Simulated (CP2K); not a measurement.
# CaO2 (I4/mmm) in CP2K: settings compared

One crystal, CaO2, is run at these levels: WC, RPBE; tasks: single point.

Program: CP2K 2026.2. These are calculated values, not measurements. Logs are shortened: lines on timing, memory, paths and dates and some standing lists are left out, and cuts for length are marked.

## (1) The structure

Symmetry: I4/mmm, No. 139, tetragonal system. Conventional cell: a = 3.280 Å, b = 3.280 Å, c = 6.715 Å, α = 90.00°, β = 90.00°, γ = 90.00°. Ca (site symmetry 4/mmm) is surrounded by 10 O at 2.44 to 2.61 Å. O (site symmetry 4mm) has 1 O at 1.50 Å as nearest neighbours.

The cell comes from a database or a generator and needn't be the stable form of this composition.

## (2) Single point, WC

Contents of cao2_scf.inp:

```
&GLOBAL
  PROJECT cao2_scf
  RUN_TYPE ENERGY_FORCE
  PRINT_LEVEL LOW
&END GLOBAL
&FORCE_EVAL
  METHOD QS
  STRESS_TENSOR ANALYTICAL
  &DFT
    BASIS_SET_FILE_NAME BASIS_MOLOPT_UZH
    POTENTIAL_FILE_NAME POTENTIAL_UZH
    &MGRID
      CUTOFF 850
      REL_CUTOFF 60
      NGRIDS 5
    &END MGRID
    &QS
      METHOD GPW
      EPS_DEFAULT 1.0E-10
    &END QS
    &KPOINTS
      SCHEME MONKHORST-PACK 11 11 11
      GAMMA_CENTERED T
      SYMMETRY T
      SYMMETRY_BACKEND SPGLIB
    &END KPOINTS
    &SCF
      SCF_GUESS ATOMIC
      EPS_SCF 1.0E-6
      MAX_SCF 100
      ADDED_MOS 12
      CHOLESKY OFF
      EPS_EIGVAL 1.0E-7
      &DIAGONALIZATION ON
        ALGORITHM STANDARD
      &END DIAGONALIZATION
      &MIXING ON
        METHOD BROYDEN_MIXING
        ALPHA 0.4
        BETA 1.5
        NBUFFER 8
      &END MIXING
      &SMEAR ON
        METHOD FERMI_DIRAC
        ELECTRONIC_TEMPERATURE 580.23
      &END SMEAR
    &END SCF
    &XC
      &XC_FUNCTIONAL
        &GGA_X_WC
        &END GGA_X_WC
        &GGA_C_PBE
        &END GGA_C_PBE
      &END XC_FUNCTIONAL
    &END XC
    &PRINT
      &KPOINTS ON
      &END KPOINTS
      &MULLIKEN ON
      &END MULLIKEN
      &MO ON
        ENERGIES T
        OCCUPATION_NUMBERS T
        &EACH
          QS_SCF 0
        &END EACH
        ADD_LAST NUMERIC
      &END MO
    &END PRINT
  &END DFT
  &SUBSYS
    &CELL
      ABC 4.0808414947 4.0808414947 4.0808414947
      ALPHA_BETA_GAMMA 132.6049990759 132.6049990758 69.2751587208
      PERIODIC XYZ
    &END CELL
    &COORD
      SCALED
      Ca  0.5000000000 0.5000000000 0.0000000000
      O   0.1120490200 0.1120490200 0.0000000000
      O   0.8879509800 0.8879509800 0.0000000000
    &END COORD
    &KIND Ca
      BASIS_SET TZVP-MOLOPT-PBE-GTH-q10
      POTENTIAL GTH-PBE-q10
    &END KIND
    &KIND O
      BASIS_SET TZVP-MOLOPT-PBE-GTH-q6
      POTENTIAL GTH-PBE-q6
    &END KIND
    &PRINT
      &ATOMIC_COORDINATES ON
      &END ATOMIC_COORDINATES
      &CELL ON
      &END CELL
    &END PRINT
  &END SUBSYS
  &PRINT
    &FORCES ON
    &END FORCES
    &STRESS_TENSOR ON
    &END STRESS_TENSOR
  &END PRINT
&END FORCE_EVAL
```

Potentials or basis: POTENTIAL_UZH Ca GTH-PBE-q10, O GTH-PBE-q6; TZVP-MOLOPT-PBE-GTH basis.

Run with:

```console
$ OMP_NUM_THREADS=1 cp2k.psmp -i cao2_scf.inp -o cao2_scf.out
```

cao2_scf.out:

```text

 CP2K| version string:                                       CP2K version 2026.2
 CP2K| Input file name                                              cao2_scf.inp

 GLOBAL| Force Environment number                                              1
 GLOBAL| Basis set file name                                    BASIS_MOLOPT_UZH
 GLOBAL| Potential file name                                       POTENTIAL_UZH
 GLOBAL| MM Potential file name                                     MM_POTENTIAL
 GLOBAL| Coordinate file name                                      __STD_INPUT__
 GLOBAL| Method name                                                        CP2K
 GLOBAL| Project name                                                   cao2_scf
 GLOBAL| Run type                                                   ENERGY_FORCE
 GLOBAL| FFT library                                                       FFTW3
 GLOBAL| Diagonalization library                                       ScaLAPACK
 GLOBAL| Cholesky decomposition library                                ScaLAPACK
 GLOBAL| DGEMM library                                                      BLAS
 GLOBAL| Direct generalized diagonalization requested                          F
 GLOBAL| Matrix multiplication library                                 ScaLAPACK
 GLOBAL| Global print level                                                  LOW
 GLOBAL| Total number of message passing processes                             1
 GLOBAL| Number of threads for this process                                    1
 GLOBAL| CPU model name                                                  UNKNOWN

 CELL| Volume [angstrom^3]:                                            36.127446
 CELL| Vector a [angstrom]:       4.081     0.000     0.000   |a| =     4.080841
 CELL| Vector b [angstrom]:       1.444     3.817     0.000   |b| =     4.080841
 CELL| Vector c [angstrom]:      -2.762    -1.908     2.319   |c| =     4.080841
 CELL| Angle (b,c), alpha [degree]:                                   132.604999
 CELL| Angle (a,c), beta  [degree]:                                   132.604999
 CELL| Angle (a,b), gamma [degree]:                                    69.275159
 CELL| Numerically orthorhombic:                                              NO
 CELL| Periodicity                                                           XYZ

 CELL_REF| Volume [angstrom^3]:                                        36.127446
 CELL_REF| Vector a [angstrom     4.081     0.000     0.000   |a| =     4.080841
 CELL_REF| Vector b [angstrom     1.444     3.817     0.000   |b| =     4.080841
 CELL_REF| Vector c [angstrom    -2.762    -1.908     2.319   |c| =     4.080841
 CELL_REF| Angle (b,c), alpha [degree]:                               132.604999
 CELL_REF| Angle (a,c), beta  [degree]:                               132.604999
 CELL_REF| Angle (a,b), gamma [degree]:                                69.275159
 CELL_REF| Numerically orthorhombic:                                          NO
 CELL_REF| Periodicity                                                       XYZ
[... 9 lines left out ...]
 TOTAL NUMBERS AND MAXIMUM NUMBERS

  Total number of            - Atomic kinds:                                   2
                             - Atoms:                                          3
                             - Shell sets:                                     3
                             - Shells:                                        21
                             - Primitive Cartesian functions:                 16
                             - Cartesian basis functions:                     52
                             - Spherical basis functions:                     49

  Maximum angular momentum of- Orbital basis functions:                        2
                             - Local part of the GTH pseudopotential:          2
                             - Non-local part of the GTH pseudopotential:      3

 MODULE QUICKSTEP: ATOMIC COORDINATES IN ANGSTROM

   Atom Kind Element         X             Y             Z       Z(eff)     Mass
      1    1 Ca   20      2.762486      1.908387      0.000000  10.0000  40.0780
      2    2 O     8      0.619068      0.427666      0.000000   6.0000  15.9994
      3    2 O     8      4.905904      3.389107      0.000000   6.0000  15.9994

 SCF PARAMETERS         Density guess:                                    ATOMIC
                        --------------------------------------------------------
                        max_scf:                                             100
                        max_scf_history:                                       0
                        max_diis:                                              4
[... 5 lines left out ...]
                        --------------------------------------------------------
                        level_shift [a.u.]:                             0.000000
                        added MOs                                        12    0
                        --------------------------------------------------------
                        Mixing method:                            BROYDEN_MIXING
[... 11 lines left out ...]
 *******************************************************************************
 BRILLOUIN| K-point scheme                                        Monkhorst-Pack
 BRILLOUIN| K-Point grid                                            11   11   11
 BRILLOUIN| Gamma-centered k-point mesh                                     ON
 BRILLOUIN| K-point symmetry accuracy                               0.100000E-05
 BRILLOUIN| K-Point point group symmetrization                                ON
 BRILLOUIN| Symmetry backend                                             SPGLIB
 BRILLOUIN| Symmetry reduction method                                    SPGLIB
 BRILLOUIN| Wavefunction type                                            COMPLEX
 BRILLOUIN| List of Kpoints [2 Pi/Bohr]                                      126
 BRILLOUIN| Number           Weight            X              Y              Z
 BRILLOUIN|     1           0.00601       -0.45455       -0.45455       -0.45455
 BRILLOUIN|     2           0.00601       -0.45455       -0.45455       -0.36364
 BRILLOUIN|     3           0.00601       -0.45455       -0.45455       -0.27273
 BRILLOUIN|     4           0.00601       -0.45455       -0.45455       -0.18182
 BRILLOUIN|     5           0.00601       -0.45455       -0.45455       -0.09091
 BRILLOUIN|     6           0.00150       -0.45455       -0.45455        0.45455
[... 32 lines left out ...]
 BRILLOUIN|    39           0.01202       -0.45455        0.09091        0.09091
 BRILLOUIN|    40           0.00601       -0.45455        0.09091        0.18182
 [... further k-points ...]
 *******************************************************************************

 Extrapolation method: initial_guess

 Number of electrons:                                                         22
 Number of occupied orbitals:                                                 11
 Number of molecular orbitals:                                                23

 Number of orbital functions:                                                 49
 Number of independent orbital functions:                                     49

 SCF WAVEFUNCTION OPTIMIZATION

  Step     Update method      Time    Convergence         Total energy    Change
  ------------------------------------------------------------------------------
     1 NoMix/Diag. 0.40E+00    4.1     1.05651855       -69.1492996176 -6.91E+01
     2 Broy./Diag. 0.40E+00    3.5     0.05616738       -67.3467018288  1.80E+00
     3 Broy./Diag. 0.40E+00    3.6     0.05018741       -68.4016586745 -1.05E+00
     4 Broy./Diag. 0.40E+00    3.5     0.03174963       -68.8200770219 -4.18E-01
     5 Broy./Diag. 0.40E+00    3.6     0.00864997       -68.7091413907  1.11E-01
     6 Broy./Diag. 0.40E+00    3.6     0.01156501       -68.7561811120 -4.70E-02
     7 Broy./Diag. 0.40E+00    3.8     0.00110383       -68.7692318766 -1.31E-02
     8 Broy./Diag. 0.40E+00    3.6     0.00043130       -68.7721288272 -2.90E-03
     9 Broy./Diag. 0.40E+00    3.5     0.00050044       -68.7699784646  2.15E-03
    10 Broy./Diag. 0.40E+00    3.6     0.00019101       -68.7699723696  6.10E-06
    11 Broy./Diag. 0.40E+00    3.5     0.00013027       -68.7699548707  1.75E-05
    12 Broy./Diag. 0.40E+00    3.5     0.00000799       -68.7699454755  9.40E-06
    13 Broy./Diag. 0.40E+00    3.7     0.00001097       -68.7699757080 -3.02E-05
    14 Broy./Diag. 0.40E+00    3.9     0.00000141       -68.7699912135 -1.55E-05
    15 Broy./Diag. 0.40E+00    3.6     0.00000048       -68.7699942268 -3.01E-06

  *** SCF run converged in    15 steps ***

  Electronic density on regular grids:        -21.9999999978        0.0000000022
  Core density on regular grids:               21.9999999993       -0.0000000007
  Total charge density on r-space grids:        0.0000000015
  Total charge density g-space grids:           0.0000000015

  Overlap energy of the core charge distribution:               0.00000000000000
  Self energy of the core charge distribution:               -160.50226981545737
  Core Hamiltonian energy:                                     41.58052346373339
  Hartree energy:                                              62.26307775749102
  Exchange-correlation energy:                                -12.11132563252210
  Electronic entropic energy:                                  -0.00000000000006
  Fermi energy:                                                 0.30091301400598

  Total energy:                                               -68.76999422675513
  Total energy (extrapolated to T->0):                        -68.76999422675510

 MO| EIGENVALUES AND OCCUPATION NUMBERS FOR K POINT 1
 MO|
 MO|  Index      Eigenvalue [a.u.]        Eigenvalue [eV]             Occupation
 MO|      1              -1.193607             -32.479708               2.000000
 MO|      2              -0.541913             -14.746204               2.000000
 MO|      3              -0.506440             -13.780942               2.000000
 MO|      4              -0.495183             -13.474611               2.000000
 MO|      5              -0.482534             -13.130416               2.000000
 MO|      6              -0.301261              -8.197734               2.000000
[... 15 lines left out ...]
 MO|     22               1.280667              34.848714               0.000000
 MO|     23               1.387529              37.756590               0.000000
 MO| Sum:                                                              22.000000
 MO| E(Fermi):            0.300913 a.u.          8.188260 eV
[... 364 lines left out ...]
 MO|      4              -0.496793             -13.518436               2.000000
 MO|      5              -0.463778             -12.620029               2.000000
 MO|      6              -0.299785              -8.157556               2.000000
[... 15 lines left out ...]
 MO|     22               1.070924              29.141324               0.000000
 MO|     23               1.100542              29.947267               0.000000
 MO| Sum:                                                              22.000000
 MO| E(Fermi):            0.300913 a.u.          8.188260 eV
 MO| Band gap:            0.142107 a.u.          3.866937 eV

 [... the levels of further k-points ...]

 !-----------------------------------------------------------------------------!
                     Mulliken Population Analysis

 #  Atom  Element  Kind  Atomic population                           Net charge
       1     Ca       1          8.537940                              1.462060
       2     O        2          6.731026                             -0.731026
       3     O        2          6.731034                             -0.731034
 # Total charge                             22.000000                 -0.000000

 !-----------------------------------------------------------------------------!

 ENERGY| Total FORCE_EVAL ( QS ) energy [hartree]            -68.769996240442651

 FORCES| Atomic forces [hartree/bohr]
 FORCES|   Atom     x               y               z               |f|
 FORCES|      1 -3.09677220E-08  2.77957766E-08 -1.15409362E-10   4.16127183E-08
 FORCES|      2  2.97915323E-03  2.05807897E-03 -4.30320717E-08   3.62091743E-03
 FORCES|      3 -2.97912215E-03 -2.05810669E-03  4.31500243E-08   3.62090761E-03
 FORCES| Sum     1.14668866E-10  8.30281508E-11  2.54323642E-12
 FORCES| Total atomic force                                       1.41594812E-10

 STRESS| Analytical stress tensor [bar]
 STRESS|                        x                   y                   z
 STRESS|      x        2.20494587950E+03   8.69790192112E+03  -3.63988091636E-01
 STRESS|      y        8.69790192112E+03  -4.37958818850E+03  -2.57464804017E-01
 STRESS|      z       -3.63988091636E-01  -2.57464804017E-01  -1.03871274519E+04
 STRESS| 1/3 Trace                                            -4.18725658697E+03
 STRESS| Determinant                                           8.86128470433E+11

 STRESS| Eigenvectors and eigenvalues of the analytical stress tensor [bar]
 STRESS|                        1                   2                   3
 STRESS| Eigenvalues  -1.03874567154E+04  -1.03871273874E+04   8.21281434190E+03
 STRESS|      x          -0.568264773466      0.008609428695      0.822800720087
 STRESS|      y           0.822706944076     -0.012422146327      0.568329987287
 STRESS|      z           0.015113947444      0.999885777486     -0.000023968604
```

Wall time 61 s (1 thread of Arm Neoverse V2, shared host); peak memory 0.45 GiB.

Results:

```yaml
Free_energy: -1871.3268 eV
Pressure: -0.4 GPa
Largest_force: 0.186 eV/Å
Band_gap_on_the_k_mesh: 2.82 eV, indirect (least direct gap 2.98 eV)
Mulliken_charges: Ca +1.46; O -0.73 e
```

Forces on the atoms (eV/Å):
```
Ca   0.000  0.000  0.000
O    0.153  0.106  0.000
O   -0.153 -0.106  0.000
```

Stress tensor (GPa, compression positive):
```
 0.22  0.87  0.00
 0.87 -0.44  0.00
 0.00  0.00 -1.04
```

Caveat: Mulliken charges move with the basis; the potentials were made for another functional, which shifts forces and pressure; an odd mesh through Γ misses points on the zone boundary, where band edges often lie; the basis of atomic orbitals isn't converged, which shifts pressures, moduli and gaps.

## (3) Single point, RPBE

Edit cao2_scf.inp of step 2 so:

```diff
@@ -49,4 +49,4 @@
       &XC_FUNCTIONAL
-        &GGA_X_WC
-        &END GGA_X_WC
+        &GGA_X_RPBE
+        &END GGA_X_RPBE
         &GGA_C_PBE
```

Potentials or basis: POTENTIAL_UZH Ca GTH-PBE-q10, O GTH-PBE-q6; TZVP-MOLOPT-PBE-GTH basis.

Run with:

```console
$ OMP_NUM_THREADS=1 cp2k.psmp -i cao2_scf.inp -o cao2_scf.out
```

It took 71 s on 1 thread of Arm Neoverse V2, shared host; peak memory 0.45 GiB.

Results (log left out):

| Item | Value |
| --- | --- |
| Free energy | -1875.5245 eV |
| Pressure | 8.2 GPa |
| Largest force | 0.389 eV/Å |
| Band gap on the k mesh | 3.04 eV, indirect (least direct gap 3.19 eV) |
| Mulliken charges | Ca +1.50; O -0.75 e |

Forces on the atoms (eV/Å):
```
Ca   0.000  0.000  0.000
O    0.320  0.221  0.000
O   -0.320 -0.221  0.000
```

Stress tensor (GPa, compression positive):
```
8.90 0.95 0.00
0.95 8.18 0.00
0.00 0.00 7.53
```

Levels at points of the mesh, in eV from the valence-band top:
```
           k point  band 8  band 9  band 10  band 11  band 12  band 13  band 14  band 15
(0.00, 0.00, 0.00)   -3.39   -3.39    -1.10    -1.10     3.93     4.66     5.93     7.13
```

Caveat: Mulliken charges move with the basis; the potentials were made for another functional, which shifts forces and pressure; an odd mesh through Γ misses points on the zone boundary, where band edges often lie; the basis of atomic orbitals isn't converged, which shifts pressures, moduli and gaps.
